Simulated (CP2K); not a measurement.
Input of a CP2K 2026.2 run:

File c_workfunction.inp:

```
&GLOBAL
  PROJECT c_workfunction
  RUN_TYPE ENERGY_FORCE
  PRINT_LEVEL LOW
&END GLOBAL
&FORCE_EVAL
  METHOD QS
  &DFT
    BASIS_SET_FILE_NAME BASIS_MOLOPT_UZH
    POTENTIAL_FILE_NAME POTENTIAL_UZH
    &MGRID
      CUTOFF 450
      REL_CUTOFF 60
      NGRIDS 4
    &END MGRID
    &QS
      METHOD GPW
      EPS_DEFAULT 1.0E-10
    &END QS
    &KPOINTS
      SCHEME MONKHORST-PACK 12 12 1
      GAMMA_CENTERED T
      SYMMETRY T
      SYMMETRY_BACKEND SPGLIB
    &END KPOINTS
    &SCF
      SCF_GUESS ATOMIC
      EPS_SCF 1.0E-6
      MAX_SCF 100
      ADDED_MOS 22
      CHOLESKY OFF
      EPS_EIGVAL 1.0E-7
      &DIAGONALIZATION ON
        ALGORITHM STANDARD
      &END DIAGONALIZATION
      &MIXING ON
        METHOD BROYDEN_MIXING
        ALPHA 0.2
        BETA 1.5
        NBUFFER 8
      &END MIXING
      &SMEAR ON
        METHOD FERMI_DIRAC
        ELECTRONIC_TEMPERATURE [K] 580.226
      &END SMEAR
    &END SCF
    &XC
      &XC_FUNCTIONAL PBE
      &END XC_FUNCTIONAL
    &END XC
    &PRINT
      &KPOINTS ON
      &END KPOINTS
      &MULLIKEN ON
      &END MULLIKEN
      &MO ON
        ENERGIES T
        OCCUPATION_NUMBERS T
        &EACH
          QS_SCF 0
        &END EACH
        ADD_LAST NUMERIC
      &END MO
      &LOWDIN ON
      &END LOWDIN
      &HIRSHFELD ON
        SHAPE_FUNCTION DENSITY
      &END HIRSHFELD
      &E_DENSITY_CUBE ON
        STRIDE 1
      &END E_DENSITY_CUBE
      &V_HARTREE_CUBE ON
        STRIDE 1
      &END V_HARTREE_CUBE
      &ELF_CUBE ON
        STRIDE 1
      &END ELF_CUBE
    &END PRINT
  &END DFT
  &SUBSYS
    &CELL
      ABC 2.4560959400 2.4561135566 25.8049153298
      ALPHA_BETA_GAMMA 90.0000000000 90.0000000000 119.9997627347
      PERIODIC XYZ
    &END CELL
    &COORD
      C   1.2280479700 0.3547065319 7.5000000000
      C   1.2280479700 1.7723552881 7.5000000000
      C   0.0000000000 0.3547065319 11.1316475698
      C   -0.0000000000 1.7723552881 11.1316475698
      C   1.2280479700 0.3547065319 14.6732677600
      C   1.2280479700 1.7723552881 14.6732677600
      C   0.0000000000 0.3547065319 18.3049153298
      C   -0.0000000000 1.7723552881 18.3049153298
    &END COORD
    &KIND C
      BASIS_SET TZVP-MOLOPT-PBE-GTH-q4
      POTENTIAL GTH-PBE-q4
    &END KIND
    &PRINT
      &ATOMIC_COORDINATES ON
      &END ATOMIC_COORDINATES
      &CELL ON
      &END CELL
    &END PRINT
  &END SUBSYS
  &PRINT
    &FORCES ON
    &END FORCES
  &END PRINT
&END FORCE_EVAL
```

Potentials or basis: POTENTIAL_UZH C GTH-PBE-q4; TZVP-MOLOPT-PBE-GTH basis.

Run with:

```bash
$ OMP_NUM_THREADS=1 mpirun -n 2 cp2k.psmp -i c_workfunction.inp -o c_workfunction.out
```

(1) Estimate the work function.

(2) Estimate the work function of the upper face.

(3) Estimate the band gap on the k mesh.

(4) What does it give for the largest force?

Answers

(1) 4.28 eV.

(2) 4.28 eV.

(3) 0.08 eV, direct.

(4) 0.031 eV/Å.

Caveat: with a gap the Fermi level, and so the work function, lies anywhere in the gap; the basis of atomic orbitals isn't converged, which shifts pressures, moduli and gaps.

Cost: the CP2K run behind this took 73 s (wall time) on 2 MPI ranks of Arm Neoverse V1. The host was shared with other jobs, which can slow a run.
